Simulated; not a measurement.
# Mg3Fe (P1): convergence with k mesh

Aim: find how far k mesh must go before the results for Mg3Fe settle, at PBE. This setting moves, with any that are tied to it; all else stays.

All numbers are computed with an electronic-structure code; they aren't measurements. Logs are shortened: lines on timing, memory, paths and dates and some standing lists are left out, and cuts for length are marked.

### 1 The cell of the first run

The typed cell holds 4 atoms: a = 2.933 Å, b = 4.670 Å, c = 5.149 Å, α = 90.00°, β = 90.00°, γ = 90.00°.

The cell comes from a database or a generator and needn't be the stable form of this composition.

The cell isn't the ideal one: atoms moved at random, drawn with an rms of 0.05 Å.

### 2 With k mesh 3 × 2 × 2

Contents of input.yaml:

```yaml
crystal:
  lattice:
    - [2.933391, 0.0, 0.0]
    - [0.0, 4.669568, 0.0]
    - [0.0, 0.0, 5.148822]
  atoms:
    - { symbol: Fe, position: [0.008512, -0.003507, 0.156611], spin: 3.0 }
    - { symbol: Mg, position: [-0.003567, 0.494718, 0.859166] }
    - { symbol: Mg, position: [0.479996, 0.506824, 0.324662] }
    - { symbol: Mg, position: [0.492181, -0.00748, 0.659469] }
hamiltonian:
  xc: pbe
  pseudopotentials: { kind: paw }
magnetization:
  spin_polarized: true
kpoints:
  mp_grid: { grid: [3, 2, 2] }
scf:
  occupations: { method: fermi_dirac, width: 0.1 }
output:
  forces: true
  stress: true
  eigenvalues: true
```

Potentials or basis: built-in PAW.

Started as:

```sh
$ dft run input.yaml --threads 2 --pin off --max-ram 5632MiB --backend cpu --events-out ev --progress --plain --runs-dir out
```

Output:

```text
Warning: RAYON_NUM_THREADS=2 ignored (pool sized by the plan → 2); use --threads N
Engine: dft, aarch64-unknown-linux-gnu
Pseudopotentials: kind: paw
Pseudopotential: Fe, paw, valence charge 16, recommended cutoff 420 eV (normal), Fe.paw
Pseudopotential: Mg, paw, valence charge 10, recommended cutoff 420 eV (normal), Mg.paw
Functional definition: PBE
  parameter kappa = 0.804
  parameter beta = 0.06672455060314922
  exchange = pbe_x(kappa = kappa, mu = beta*pi^2/3)
  correlation = pbe_c(beta = beta)
Crystal: 4 atoms, lattice volume = 70.527 Å³
Basis set: ecut = 420 eV, 1371 PW (Γ), exchange–correlation on 40×64×72 points (8 copies of the dense FFT grid, shifted against one another)
Bands: 30, of which v1, the nominal top of the filled ones, is band 23 counted from 1 (22 counted from 0)
Symmetry: 1 space group operations
Space group: P1 (ITA 1), of the structure as read, at distance tolerance 4.1e-5 Å
Magnetic group: BNS 1.1 (UNI 1), of the structure as read, at distance tolerance 4.1e-5 Å
k-points: 8 of 12 (time reversal used)
Non-local potential: Fe, projectors of the file, l = 0: 3, l = 1: 2, l = 2: 3, l = 3: 1
Non-local potential: Mg, projectors of the file, l = 0: 3, l = 1: 2, l = 2: 1
PAW form: soft (Blöchl's): semilocal exchange-correlation on the pseudo side does not see the compensation charge
PAW one-centre angular grid: Fe, 590 points (default); XC on 64 Gauss nodes
PAW one-centre angular grid: Mg, 110 points (default); XC on 64 Gauss nodes
Initial density: superposition of atomic densities (chi_scale 0.1, normalization cell, long waves kept (reshape's long-wave potential 0.01 eV rms))
Starting moments: Σ|m| = 3 μB on 1 of 4 sites
Initial wavefunctions: pseudopotential atomic-orbital guess
Functional: x = pbe(κ = 0.804, μ = 0.2195149727645171), c = pbe(β = 0.06672455060314922)
SCF iter   1: F=—  HF=-10250.644643 eV  |F-HF|=—  |Δ(HF+E_count)|=         —  Δρ=4.40e-2 (↑4.40e-2 ↓1.47e-2)  dr2=1.57e0  dr2_m=2.50e-1  M=2.086 μB ∫|m|=2.857 μB  β_m=0.30  ethr=3.10e-3  ⟨swp⟩=6.0  Hψ=1853  notcnv=0
Mixer restart at iter 1: flushing history
preconditioner: auto → Kerker (q_TF=auto, 2.541 Å⁻¹)  [metal: Δε(μ)=0.040 eV  Ē_g=5.730 eV  σ=0.100 eV  W_gap=0.10  n_scr=20 (ndim 8)  ℏωp=16.5 eV  f_vac=0.000  D(μ)=4.11/eV (n_scr^D=42)]
spin=Collinear: Kerker preconditioning applied to the charge; magnetization (m = ρ↑ − ρ↓) channel mixes plain (no charge-response kernel on spin).
[... 8 lines left out ...]
SCF iter  10: F=—  HF=-10250.686402 eV  |F-HF|=—  |Δ(HF+E_count)|=   1.25e-5  Δρ=5.17e-5 (↑2.32e-5 ↓5.17e-5)  dr2=5.49e-6  dr2_m=3.49e-7  M=1.558 μB ∫|m|=2.660 μB  β_m=0.99  ethr=8.84e-9  ⟨swp⟩=2.0  Hψ=868  notcnv=0  defer=2
SCF iter  11: F=—  HF=-10250.686403 eV  |F-HF|=—  |Δ(HF+E_count)|=   9.57e-7  Δρ=5.59e-5 (↑2.76e-5 ↓5.59e-5)  dr2=5.86e-6  dr2_m=1.76e-7  M=1.558 μB ∫|m|=2.660 μB  β_m=0.87  ethr=8.84e-9  ⟨swp⟩=2.1  Hψ=705  notcnv=0  defer=2
SCF iter  12: F=—  HF=-10250.686402 eV  |F-HF|=—  |Δ(HF+E_count)|=   2.02e-7  Δρ=1.61e-5 (↑3.80e-6 ↓1.61e-5)  dr2=1.62e-7  dr2_m=3.33e-8  M=1.557 μB ∫|m|=2.659 μB  β_m=0.94  ethr=8.84e-9  ⟨swp⟩=2.0  Hψ=562  notcnv=0  defer=2
SCF iter  13: F=—  HF=-10250.686402 eV  |F-HF|=—  |Δ(HF+E_count)|=   7.70e-8  Δρ=8.85e-6 (↑4.48e-6 ↓8.85e-6)  dr2=1.15e-7  dr2_m=4.15e-9  M=1.557 μB ∫|m|=2.659 μB  β_m=0.97  ethr=3.52e-10  ⟨swp⟩=2.0  Hψ=763  notcnv=0  defer=2
SCF iter  14: F=—  HF=-10250.686402 eV  |F-HF|=—  |Δ(HF+E_count)|=   2.06e-9  Δρ=1.59e-6 (↑1.59e-6 ↓1.42e-6)  dr2=5.09e-9  dr2_m=1.23e-10  M=1.557 μB ∫|m|=2.659 μB  β_m=0.94  ethr=2.50e-10  ⟨swp⟩=2.0  Hψ=559  notcnv=0  defer=2
SCF iter  15: F=-10250.686402 eV  HF=-10250.686402 eV  |F-HF|=6.78e-10  |Δ(HF+E_count)|=  3.46e-10  Δρ=6.22e-7 (↑3.59e-7 ↓6.22e-7)  dr2=7.34e-10  dr2_m=1.93e-11  M=1.557 μB ∫|m|=2.659 μB  ethr=1.11e-11  ⟨swp⟩=2.2  Hψ=1183  notcnv=0
SCF 1 converged in 15 iterations: F = -10250.686402 eV  dr2 = 7.34e-10
SCF converged after 15 iterations
Magnetization: 1.5573 μB (23.7786 up, 22.2214 down)
Absolute magnetization: 2.6592 μB (∫|ρ↑−ρ↓|, with the PAW one-centre terms)
Spin contamination: 0.3034 ħ² per cell (⟨S²⟩ above its minimum at these occupations)
Per-site moments (μB) at R_I (Å): [(2.0751179876239987, 1.1490403989666735), (-0.058466635897393156, 1.1490403989666735), (-0.07523012605799678, 1.149071215178894), (-0.08629078364317268, 1.175209348888985)]
Free energy (F): -10250.686402 eV
Harris-Foulkes:  -10250.686402 eV  (|F-HF|=6.78e-10)
Internal energy: -10250.564039 eV  (E = F + TS)
E sigma→0 (E₀):  -10250.625221 eV
Entropy (-TS):   -0.122364 eV (-30.591 meV/atom)
Fermi energy:    8.790755 eV
--- Per-component energies (eV) ---
  E_band       = -1335.210363
  E_kinetic    = 576.708352
  E_local      = -7413.998555  (includes V_loc(G=0)·N_el)
  E_nonlocal   = 509.203120
  E_hartree    = 2819.554168
  E_xc         = -203.327153
  E_vxc        = -261.932871  (∫ρ·V_xc dr)
  E_paw        = -2244.597884  (= ΣΔE_a)
  E_vpaw       = -384.301231  (= ΣTr[D̂ρ^β])
  E_aug_tail   = 0.000855  (compensation charges beyond the density's cutoff)
  E_ewald      = -4294.106940
  E_smearing   = -0.122364  (= −TS)
  E_closure    = 0.000000  (closes the sum)
  Σ components = -10250.686402   (vs F -10250.686402, Δ=0.00e0)
--- Forces (eV/Å), atoms counted from 1 ---
  atom   1  Fe    -0.11123347     0.04130603    -0.04968178
  atom   2  Mg    -0.09738322    -0.04231904     0.12512459
  atom   3  Mg     0.14131275    -0.19875458    -0.09292104
  atom   4  Mg     0.06730476     0.19976704     0.01747646
  max |Σ_I F_I| component: 1.78e-6 eV/Å
--- Stress (GPa, compression-positive) ---
       -1.370632      -0.038928       0.483150
       -0.038927       1.404065       0.322710
        0.483148       0.322709       4.848269
  P = ⅓ Tr σ = 1.6272 GPa (16.272 kbar)
--- Band table (eV; the first three rows and the last of 16) ---
  k-point 0 ↑: bands = ["-78.8104", "-67.0563", "-66.9143", "-66.7928", "-44.9020", "-44.8678", "-44.8370", "-33.8205", "-33.8171", "-33.7843", "-33.6992", "-33.6592", "-33.6136", "-33.5756", "-33.5350", "-33.4976", "1.1176", "5.6674", "6.4015", "6.7732", "6.8384", "7.4518", "7.4821", "7.5279", "7.7665", "9.8606", "12.5120", "13.6913", "14.1030", "14.6755"]
  k-point 1 ↑: bands = ["-78.8104", "-67.0563", "-66.9143", "-66.7929", "-44.9020", "-44.8677", "-44.8370", "-33.8201", "-33.8139", "-33.7841", "-33.6995", "-33.6592", "-33.6136", "-33.5793", "-33.5352", "-33.4976", "2.4428", "2.6478", "6.4546", "6.4709", "6.9548", "7.4482", "7.4889", "8.9520", "9.4846", "9.5993", "11.0646", "13.6709", "14.3476", "18.4205"]
  k-point 2 ↑: bands = ["-78.8104", "-67.0563", "-66.9143", "-66.7929", "-44.9020", "-44.8678", "-44.8370", "-33.8206", "-33.8184", "-33.7774", "-33.7055", "-33.6595", "-33.6126", "-33.5761", "-33.5351", "-33.4975", "2.7111", "2.9982", "6.3201", "6.4703", "7.0661", "7.4515", "7.4699", "7.6548", "8.2441", "9.9893", "10.0471", "15.6915", "16.6674", "18.6019"]
  k-point 7 ↓: bands = ["-76.5104", "-67.0696", "-66.9344", "-66.8120", "-42.6614", "-42.6430", "-42.5808", "-33.8730", "-33.8228", "-33.8010", "-33.7250", "-33.7134", "-33.6385", "-33.5926", "-33.5895", "-33.5267", "5.4402", "5.6664", "5.7758", "6.4394", "8.7192", "8.7940", "8.8475", "8.8732", "9.1918", "11.4851", "12.4366", "12.5033", "13.2794", "15.8422"]
```

Run time: 2.8 s. Hardware: 2 threads of Arm Neoverse V1, shared host; peak memory 0.32 GiB.

Results:

* Free energy: -10250.6864 eV
* Pressure: 1.6 GPa
* Largest force: 0.261 eV/Å
* Band gap on the k mesh: none (metal or under the smearing width)
* Net moment: 1.56 μB per cell
* Absolute moment: 2.66 μB per cell
* Site moments: Fe +2.08; Mg -0.06, -0.08, -0.09 μB

### 3 With k mesh 4 × 2 × 2

input.yaml: that of step 2 with these lines changed.

```diff
@@ -16,3 +16,3 @@
 kpoints:
-  mp_grid: { grid: [3, 2, 2] }
+  mp_grid: { grid: [4, 2, 2] }
 scf:
```

Potentials or basis: built-in PAW.

Started as:

```sh
$ dft run input.yaml --threads 2 --pin off --max-ram 5632MiB --backend cpu --events-out ev --progress --plain --runs-dir out
```

Run time: 4.1 s. Hardware: 2 threads of Arm Neoverse V1, shared host; peak memory 0.33 GiB.

Results:

```
Free energy            : -10250.7418 eV
Pressure               : 2.4 GPa
Largest force          : 0.282 eV/Å
Band gap on the k mesh : none (metal or under the smearing width)
Net moment             : 1.89 μB per cell
Absolute moment        : 2.74 μB per cell
Site moments           : Fe +2.24; Mg -0.03, -0.06, -0.07 μB
```

### 4 With k mesh 4 × 3 × 3

input.yaml: that of step 3 with these lines changed.

```diff
@@ -16,3 +16,3 @@
 kpoints:
-  mp_grid: { grid: [4, 2, 2] }
+  mp_grid: { grid: [4, 3, 3] }
 scf:
```

Started as:

```sh
$ dft run input.yaml --threads 2 --pin off --max-ram 5632MiB --backend cpu --events-out ev --progress --plain --runs-dir out
```

It took 6.1 s on 2 threads of Arm Neoverse V1, shared host; peak memory 0.36 GiB.

What came out:

```
Free energy            : -10250.8602 eV
Pressure               : 3.2 GPa
Largest force          : 0.276 eV/Å
Band gap on the k mesh : none (metal or under the smearing width)
Net moment             : 2.37 μB per cell
Absolute moment        : 2.86 μB per cell
Site moments           : Fe +2.47; Mg +0.01, -0.02, -0.04 μB
```

### 5 With k mesh 5 × 3 × 3

input.yaml: that of step 4 with these lines changed.

```diff
@@ -16,3 +16,3 @@
 kpoints:
-  mp_grid: { grid: [4, 3, 3] }
+  mp_grid: { grid: [5, 3, 3] }
 scf:
```

Started as:

```sh
$ dft run input.yaml --threads 2 --pin off --max-ram 5632MiB --backend cpu --events-out ev --progress --plain --runs-dir out
```

Wall time 7.2 s (2 threads of Arm Neoverse V1, shared host); peak memory 0.38 GiB.

What came out:

- Free energy: -10250.8722 eV
- Pressure: 3.2 GPa
- Largest force: 0.278 eV/Å
- Band gap on the k mesh: none (metal or under the smearing width)
- Net moment: 2.34 μB per cell
- Absolute moment: 2.89 μB per cell
- Site moments: Fe +2.50; Mg -0.00, -0.03, -0.05 μB

### 6 With k mesh 7 × 4 × 4

input.yaml: that of step 5 with these lines changed.

```diff
@@ -16,3 +16,3 @@
 kpoints:
-  mp_grid: { grid: [5, 3, 3] }
+  mp_grid: { grid: [7, 4, 4] }
 scf:
```

Potentials or basis: built-in PAW.

Started as:

```sh
$ dft run input.yaml --threads 2 --pin off --max-ram 5632MiB --backend cpu --events-out ev --progress --plain --runs-dir out
```

Wall time 19 s (2 threads of Arm Neoverse V1, shared host); peak memory 0.48 GiB.

Results (log left out):

```yaml
Free_energy: -10250.8871 eV
Pressure: 3.2 GPa
Largest_force: 0.280 eV/Å
Band_gap_on_the_k_mesh: none (metal or under the smearing width)
Net_moment: 2.30 μB per cell
Absolute_moment: 2.91 μB per cell
Site_moments: Fe +2.48; Mg -0.00, -0.04, -0.05 μB
```

### 7 With k mesh 8 × 5 × 5

input.yaml: that of step 6 with these lines changed.

```diff
@@ -16,3 +16,3 @@
 kpoints:
-  mp_grid: { grid: [7, 4, 4] }
+  mp_grid: { grid: [8, 5, 5] }
 scf:
```

Started as:

```sh
$ dft run input.yaml --threads 2 --pin off --max-ram 5632MiB --backend cpu --events-out ev --progress --plain --runs-dir out
```

It took 28 s on 2 threads of Arm Neoverse V1, shared host; peak memory 0.6 GiB.

It converged, with:

```
Free energy            : -10250.8889 eV
Pressure               : 2.9 GPa
Largest force          : 0.273 eV/Å
Band gap on the k mesh : none (metal or under the smearing width)
Net moment             : 2.20 μB per cell
Absolute moment        : 2.83 μB per cell
Site moments           : Fe +2.42; Mg -0.01, -0.04, -0.05 μB
```

### 8 With k mesh 10 × 7 × 6

input.yaml: that of step 7 with these lines changed.

```diff
@@ -16,3 +16,3 @@
 kpoints:
-  mp_grid: { grid: [8, 5, 5] }
+  mp_grid: { grid: [10, 7, 6] }
 scf:
```

Started as:

```sh
$ dft run input.yaml --threads 2 --pin off --max-ram 5632MiB --backend cpu --events-out ev --progress --plain --runs-dir out
```

Run time: 58 s. Hardware: 2 threads of Arm Neoverse V1, shared host; peak memory 0.9 GiB.

Results (log left out):

```yaml
Free_energy: -10250.8874 eV
Pressure: 3.0 GPa
Largest_force: 0.273 eV/Å
Band_gap_on_the_k_mesh: none (metal or under the smearing width)
Net_moment: 2.23 μB per cell
Absolute_moment: 2.85 μB per cell
Site_moments: Fe +2.44; Mg -0.01, -0.04, -0.05 μB
```

### 9 With k mesh 12 × 8 × 7

input.yaml: that of step 8 with these lines changed.

```diff
@@ -16,3 +16,3 @@
 kpoints:
-  mp_grid: { grid: [10, 7, 6] }
+  mp_grid: { grid: [12, 8, 7] }
 scf:
```

Potentials or basis: built-in PAW.

Started as:

```sh
$ dft run input.yaml --threads 2 --pin off --max-ram 5632MiB --backend cpu --events-out ev --progress --plain --runs-dir out
```

It took 94 s on 2 threads of Arm Neoverse V1, shared host; peak memory 1.2 GiB.

It converged, with:

```
Free energy            : -10250.8878 eV
Pressure               : 3.1 GPa
Largest force          : 0.274 eV/Å
Band gap on the k mesh : none (metal or under the smearing width)
Net moment             : 2.26 μB per cell
Absolute moment        : 2.87 μB per cell
Site moments           : Fe +2.46; Mg -0.01, -0.04, -0.05 μB
```

### 10 With k mesh 15 × 9 × 9

input.yaml: that of step 9 with these lines changed.

```diff
@@ -16,3 +16,3 @@
 kpoints:
-  mp_grid: { grid: [12, 8, 7] }
+  mp_grid: { grid: [15, 9, 9] }
 scf:
```

Started as:

```sh
$ dft run input.yaml --threads 2 --pin off --max-ram 5632MiB --backend cpu --events-out ev --progress --plain --runs-dir out
```

Run time: 3 min. Hardware: 2 threads of Arm Neoverse V1, shared host; peak memory 2 GiB.

The run converged. Its results:

```
Free energy            : -10250.8884 eV
Pressure               : 3.1 GPa
Largest force          : 0.274 eV/Å
Band gap on the k mesh : none (metal or under the smearing width)
Net moment             : 2.25 μB per cell
Absolute moment        : 2.87 μB per cell
Site moments           : Fe +2.45; Mg -0.01, -0.04, -0.05 μB
```

### 11 The series at a glance

```tsv
k mesh	energy less the tightest run, at zero smearing (meV/atom)	pressure (GPa)	largest force (eV/Å)	absolute moment (μB)	SCF cycles	CPU time (s)	peak memory (GiB)
3 × 2 × 2	53.23	1.63	0.261	2.66	15	5.3	0.32
4 × 2 × 2	37.15	2.45	0.282	2.74	16	7.8	0.33
4 × 3 × 3	7.73	3.17	0.276	2.86	13	12	0.36
5 × 3 × 3	4.74	3.21	0.278	2.89	13	14	0.38
7 × 4 × 4	0.20	3.20	0.280	2.91	15	36	0.48
8 × 5 × 5	-0.90	2.95	0.273	2.83	13	55	0.6
10 × 7 × 6	0.19	3.04	0.273	2.85	13	110	0.9
12 × 8 × 7	0.26	3.10	0.274	2.87	13	180	1.2
15 × 9 × 9	0.00	3.07	0.274	2.87	13	350	2
```

Against the tightest run, the energy stays within 1 meV/atom from 7 × 4 × 4 on; the pressure stays within 0.1 GPa from 10 × 7 × 6 on; the largest force stays within 0.005 eV/Å from 8 × 5 × 5 on; the absolute moment stays within 0.02 μB from 10 × 7 × 6 on. Meshes of other sizes hit other points, so gaps and Fermi surfaces needn't settle smoothly. The tightest run that finished is the yardstick and may itself not be fully converged.
